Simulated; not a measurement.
# NbB2 (P6/mmm): further runs

Runs on NbB2. Level: PBEsol. Tasks: band structure, phonons, elastic constants, density of states.

Program: an electronic-structure code. These are calculated values, not measurements. Logs are shortened: lines on timing, memory, paths and dates and some standing lists are left out, and cuts for length are marked.

### Step 1. The structure

It takes space group P6/mmm (No. 191, hexagonal). The conventional cell has a = 3.086 Å, b = 3.086 Å, c = 3.306 Å, α = 90.00°, β = 90.00°, γ = 120.00°. Nb (site symmetry 6/mmm) has 12 B at 2.43 Å as nearest neighbours. Around B (site symmetry -6m2) lie 3 B at 1.78 Å.

### Step 2. Band structure, PBEsol, spin-orbit coupling, no magnetisation

input.yaml

```yaml
crystal:
  lattice:
    - [3.086, 0.0, 0.0]
    - [-1.543, 2.6725543961, 0.0]
    - [0.0, 0.0, 3.306]
  atoms:
    - { symbol: Nb, position: [0.0, 0.0, 0.0] }
    - { symbol: B, position: [0.6666666667, 0.3333333333, 0.5] }
    - { symbol: B, position: [0.3333333333, 0.6666666667, 0.5] }
hamiltonian:
  xc: pbesol
  pseudopotentials: { kind: paw_fr }
magnetization:
  noncollinear: true
  spin_orbit: true
kpoints:
  mp_grid: { grid: [10, 10, 8] }
  band_path:
    path:
      - [[0.0, 0.0, 0.0], [0.5, 0.0, 0.0], [0.3333333333, 0.3333333333, 0.0], [0.0, 0.0, 0.0], [0.0, 0.0, 0.5], [0.5, 0.0, 0.5], [0.3333333333, 0.3333333333, 0.5], [0.0, 0.0, 0.5]]
      - [[0.5, 0.0, 0.5], [0.5, 0.0, 0.0]]
      - [[0.3333333333, 0.3333333333, 0.0], [0.3333333333, 0.3333333333, 0.5]]
    npoints: 14
scf:
  occupations: { method: fermi_dirac, width: 0.05 }
  n_extra_bands: 7
output:
  forces: true
  stress: true
  eigenvalues: true
  fatbands: false
```

Potentials or basis: built-in PAW.

Command:

```
> dft run input.yaml --threads 2 --pin off --max-ram 5632MiB --backend cpu --events-out ev --progress --plain --runs-dir out
```

Output:

```text
Warning: RAYON_NUM_THREADS=2 ignored (pool sized by the plan → 2); use --threads N
scf.n_extra_bands = 7 over 19 filled bands (N_el = 19.0): the run solves 26 bands
Engine: dft, aarch64-unknown-linux-gnu
Pseudopotentials: kind: paw_fr
Pseudopotential: Nb, paw_fr, valence charge 13, recommended cutoff 420 eV (normal), Nb.paw#standard-fr
Pseudopotential: B, paw_fr, valence charge 3, recommended cutoff 420 eV (normal), B.paw#standard-fr
Functional definition: PBEsol
  exchange = pbesol_x
  correlation = pbesol_c
non-collinear run that drives no moment, with spin-orbit: no starting moment large enough to seed its density (crystal.atoms[].spin), no starting occupations that ask for one, no magnetisation constraint and no magnetic field, so the semilocal B_xc is pinned to zero
Crystal: 3 atoms, lattice volume = 27.266 Å³
Basis set: ecut = 420 eV, 551 PW (Γ), exchange–correlation on 48×48×48 points (8 copies of the dense FFT grid, shifted against one another)
Bands: 26, of which v1, the nominal top of the filled ones, is band 19 counted from 1 (18 counted from 0)
Symmetry: 24 space group operations + 24 with time reversal
Magnetic group: BNS 191.234 (UNI 1464), of the structure as read, at distance tolerance 3.0e-5 Å
k-points: 70 of 800
Projection manifold: j_resolved (fully-relativistic pseudo-atomic orbitals)
Non-local potential: Nb, projectors of the file, l = 0: 3, l = 1: 4, l = 2: 4, l = 3: 2
Non-local potential: B, projectors of the file, l = 0: 2, l = 1: 4, l = 2: 2
PAW form: soft (Blöchl's): semilocal exchange-correlation on the pseudo side does not see the compensation charge
PAW frozen core: Nb, regenerated for the run's functional, and the local potential with it (the file was generated under x = pbe(κ = 0.804, μ = 0.2195149727645171), c = pbe(β = 0.06672455060314922))
PAW frozen core: B, regenerated for the run's functional, and the local potential with it (the file was generated under x = pbe(κ = 0.804, μ = 0.2195149727645171), c = pbe(β = 0.06672455060314922))
PAW one-centre angular grid: Nb, 590 points (default); XC on 64 Gauss nodes
PAW one-centre angular grid: B, 110 points (default); XC on 64 Gauss nodes
Initial density: superposition of atomic densities (chi_scale 0.1, normalization cell, long waves kept (reshape's long-wave potential 0.00 eV rms))
Initial wavefunctions: pseudopotential atomic-orbital guess
Functional: x = pbesol(κ = 0.804, μ = 0.12345679012345678), c = pbesol(β = 0.046)
SCF iter   1: F=—  HF=-4806.674238 eV  |F-HF|=—  |Δ(HF+E_count)|=         —  Δρ=1.29e-1  dr2=8.72e0  dr2_m=0.00e0 (ungated)  ethr=3.10e-3  |M|=0.00e0 ∫|m|=0.00e0 μB  |m|>n=0.0e0 m-floor=0.0e0 τ_xc=0.0e0  β_m=0.30  ⟨swp⟩=5.7  Hψ=4595  notcnv=0
preconditioner: auto → none  [metal: Δε(μ)=0.056 eV  Ē_g=9.967 eV  σ=0.050 eV  W_gap=0.26  n_scr=8 (ndim 8)  ℏωp=23.6 eV  f_vac=0.000  D(μ)=0.89/eV (n_scr^D=8)  sad-step TF]
SCF iter   2: F=—  HF=-4805.133984 eV  |F-HF|=—  |Δ(HF+E_count)|=    1.54e0  Δρ=8.30e-2  dr2=3.50e0  dr2_m=0.00e0 (ungated)  ethr=3.10e-3  |M|=0.00e0 ∫|m|=0.00e0 μB  |m|>n=0.0e0 m-floor=0.0e0 τ_xc=0.0e0  β_m=0.55  ⟨swp⟩=2.7  Hψ=1870  notcnv=0  defer=88
SCF iter   3: F=—  HF=-4804.133388 eV  |F-HF|=—  |Δ(HF+E_count)|=    1.00e0  Δρ=1.12e-2  dr2=2.18e-2  dr2_m=0.00e0 (ungated)  ethr=3.10e-3  |M|=0.00e0 ∫|m|=0.00e0 μB  |m|>n=0.0e0 m-floor=0.0e0 τ_xc=0.0e0  β_m=0.70  ⟨swp⟩=3.4  Hψ=1999  notcnv=0  defer=86
SCF iter   4: F=—  HF=-4804.136116 eV  |F-HF|=—  |Δ(HF+E_count)|=   2.73e-3  Δρ=2.78e-3  dr2=2.26e-3  dr2_m=0.00e0 (ungated)  ethr=1.15e-4  |M|=0.00e0 ∫|m|=0.00e0 μB  |m|>n=0.0e0 m-floor=0.0e0 τ_xc=0.0e0  β_m=0.63  ⟨swp⟩=2.3  Hψ=1998  notcnv=0  defer=72
SCF iter   5: F=—  HF=-4804.135511 eV  |F-HF|=—  |Δ(HF+E_count)|=   6.05e-4  Δρ=7.81e-4  dr2=1.47e-4  dr2_m=0.00e0 (ungated)  ethr=1.19e-5  |M|=0.00e0 ∫|m|=0.00e0 μB  |m|>n=0.0e0 m-floor=0.0e0 τ_xc=0.0e0  β_m=0.73  ⟨swp⟩=2.9  Hψ=1528  notcnv=0  defer=72
SCF iter   6: F=—  HF=-4804.135482 eV  |F-HF|=—  |Δ(HF+E_count)|=   2.96e-5  Δρ=1.12e-4  dr2=3.05e-6  dr2_m=0.00e0 (ungated)  ethr=7.73e-7  |M|=0.00e0 ∫|m|=0.00e0 μB  |m|>n=0.0e0 m-floor=0.0e0 τ_xc=0.0e0  β_m=0.73  ⟨swp⟩=2.7  Hψ=1486  notcnv=0  defer=72
SCF iter   7: F=—  HF=-4804.135481 eV  |F-HF|=—  |Δ(HF+E_count)|=   6.59e-7  Δρ=2.61e-5  dr2=2.17e-7  dr2_m=0.00e0 (ungated)  ethr=1.61e-8  |M|=0.00e0 ∫|m|=0.00e0 μB  |m|>n=0.0e0 m-floor=0.0e0 τ_xc=0.0e0  β_m=0.74  ⟨swp⟩=2.2  Hψ=1288  notcnv=0  defer=72
SCF iter   8: F=-4804.135481 eV  HF=-4804.135481 eV  |F-HF|=2.68e-10  |Δ(HF+E_count)|=   4.71e-8  Δρ=2.18e-6  dr2=6.53e-10  dr2_m=0.00e0 (ungated)  ethr=5.26e-10  |M|=0.00e0 ∫|m|=0.00e0 μB  |m|>n=0.0e0 m-floor=0.0e0 τ_xc=0.0e0  ⟨swp⟩=7.4  Hψ=3855  notcnv=0
SCF 1 converged in 8 iterations: F = -4804.135481 eV  dr2 = 6.53e-10
NSCF: frozen V_eff on 129 k-points
SCF converged after 8 iterations
Magnetization: |M| = 0.0000 μB,  M = (+0.0000, +0.0000, +0.0000) μB
Absolute magnetization: 0.0000 μB (∫|m|)
  site 0: m = (+0.0000, +0.0000, +0.0000) μB, |m| = 0.0000 μB  (R = 1.00 Å)
  site 1: m = (+0.0000, +0.0000, +0.0000) μB, |m| = 0.0000 μB  (R = 0.73 Å)
  site 2: m = (+0.0000, +0.0000, +0.0000) μB, |m| = 0.0000 μB  (R = 0.73 Å)
Free energy (F): -4804.135481 eV
Harris-Foulkes:  -4804.135481 eV  (|F-HF|=2.68e-10)
Internal energy: -4804.125497 eV  (E = F + TS)
E sigma→0 (E₀):  -4804.130489 eV
Entropy (-TS):   -0.009984 eV (-3.328 meV/atom)
Fermi energy:    18.625584 eV
--- Per-component energies (eV) ---
  E_band       = -15.381536
  E_kinetic    = 498.696199
  E_local      = -700.153293  (includes V_loc(G=0)·N_el)
  E_nonlocal   = 142.288279
  E_hartree    = 225.357183
  E_xc         = -241.733025
  E_vxc        = -293.056267  (∫ρ·V_xc dr)
  E_paw        = -3169.393860  (= ΣΔE_a)
  E_vpaw       = -113.871264  (= ΣTr[D̂ρ^β])
  E_aug_tail   = 0.000004  (compensation charges beyond the density's cutoff)
  E_ewald      = -1559.406015
  E_core_change = 0.219032  (= ΣΔE_core)
  E_smearing   = -0.009984  (= −TS)
  E_closure    = -0.000000  (closes the sum)
  Σ components = -4804.135481   (vs F -4804.135481, Δ=0.00e0)
--- Forces (eV/Å), atoms counted from 1 ---
  atom   1  Nb     0.00000000     0.00000000     0.00000000
  atom   2  B     -0.00000000     0.00000000     0.00000000
  atom   3  B      0.00000000    -0.00000000    -0.00000000
  max |Σ_I F_I| component: 6.48e-17 eV/Å
--- Stress (GPa, compression-positive) ---
        1.226384      -0.000000      -0.000000
       -0.000000       1.226384      -0.000000
       -0.000000      -0.000000      -1.065183
  P = ⅓ Tr σ = 0.4625 GPa (4.625 kbar)
--- Band table (eV; the first three rows and the last of 70) ---
  k-point 0: bands = ["-36.9557", "-36.9557", "-14.3618", "-14.3618", "-12.3526", "-12.3526", "-12.0413", "-12.0413", "4.3106", "4.3106", "14.2870", "14.2870", "14.2884", "14.2884", "14.3338", "14.3338", "15.4892", "15.4892", "19.8932", "19.8932", "19.9778", "19.9778", "21.7871", "21.7871", "21.8928", "21.8928"]
  k-point 1: bands = ["-36.9521", "-36.9521", "-14.3821", "-14.3821", "-12.3862", "-12.3862", "-12.0364", "-12.0364", "4.5658", "4.5658", "13.4137", "13.4137", "14.4652", "14.4652", "14.5106", "14.5106", "16.2493", "16.2493", "19.0584", "19.0584", "19.1319", "19.1319", "21.2466", "21.2466", "21.3471", "21.3471"]
  k-point 2: bands = ["-36.9436", "-36.9436", "-14.4337", "-14.4337", "-12.4615", "-12.4615", "-12.0246", "-12.0246", "5.2607", "5.2607", "12.0157", "12.0157", "14.9895", "14.9895", "15.0343", "15.0343", "17.4412", "17.4412", "17.9078", "17.9078", "17.9590", "17.9590", "19.9740", "19.9740", "20.0643", "20.0643"]
  k-point 69: bands = ["-36.8268", "-36.8268", "-14.6750", "-14.6750", "-12.6869", "-12.6869", "-12.5420", "-12.5420", "8.0036", "8.0036", "8.9596", "8.9596", "12.4572", "12.4572", "14.1819", "14.1819", "14.3470", "14.3470", "20.8809", "20.8809", "23.0111", "23.0111", "23.1216", "23.1216", "23.6725", "23.6725"]
```

It took 11 s on 2 threads of Arm Neoverse V1, shared host; peak memory 0.42 GiB.

Results:

| Quantity | Value |
| --- | --- |
| Free energy | -4804.1355 eV |
| Pressure | 0.5 GPa |
| Band gap on the k mesh | none (metal or under the smearing width) |

Levels at the corners of the path, in eV from the Fermi level:
| point | band 16 | band 17 | band 18 | band 19 | band 20 | band 21 |
| --- | --- | --- | --- | --- | --- | --- |
| Γ | -4.29 | -3.14 | -3.14 | 1.27 | 1.27 | 1.35 |
| M | -4.50 | -4.22 | -4.22 | 0.36 | 0.36 | 1.78 |
| K | -3.82 | -3.79 | -3.79 | 0.02 | 0.02 | 0.11 |
| Γ | -4.29 | -3.14 | -3.14 | 1.27 | 1.27 | 1.35 |
| A | -1.93 | -1.78 | -1.78 | -1.73 | -1.73 | -1.21 |
| L | -5.85 | -3.36 | -3.36 | 2.20 | 2.20 | 3.05 |
| H | -4.36 | -4.26 | -4.26 | 2.28 | 2.28 | 4.72 |
| A | -1.93 | -1.78 | -1.78 | -1.73 | -1.73 | -1.21 |
| L | -5.85 | -3.36 | -3.36 | 2.20 | 2.20 | 3.05 |
| M | -4.50 | -4.22 | -4.22 | 0.36 | 0.36 | 1.78 |
| K | -3.82 | -3.79 | -3.79 | 0.02 | 0.02 | 0.11 |
| H | -4.36 | -4.26 | -4.26 | 2.28 | 2.28 | 4.72 |

Caveat: the PAW data sets come from PBE, with cores solved anew for the run's functional, which leaves a small shift of forces and pressure.

[end of part 1 of 2]
